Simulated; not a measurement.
Level of theory: DFT PBEsol, scalar-relativistic, plane waves, PAW.

Cutoff 420 eV; k points 8×8×8 on the computed 2-atom cell (Γ-centred); Gaussian smearing, width 0.02 eV; no spin polarisation.

Structure with the computed forces (eV/Å) in the last three columns:

```xyz
2
Lattice="0.0000 2.7535 2.9432 2.5748 0.0000 2.9432 2.5748 2.7535 0.0000" Properties=species:S:1:pos:R:3:forces:R:3 pbc="T T T" pressure_GPa=2.62
Tl    0.0000    0.0000    0.2420    0.0000    0.0000   -0.1780
F     2.5748    2.7535    2.7012    0.0000    0.0000    0.1780
```

Stress tensor (GPa, compression positive):

```
4.48 0.00 0.00
0.00 0.90 0.00
0.00 0.00 2.48
```

Spin–orbit coupling is left out, which can shift energies with elements as heavy as these.

The PBEsol single point behind this (2 atoms in its input) took 5.7 s of wall time on one thread (processor not recorded). The program was a development build.
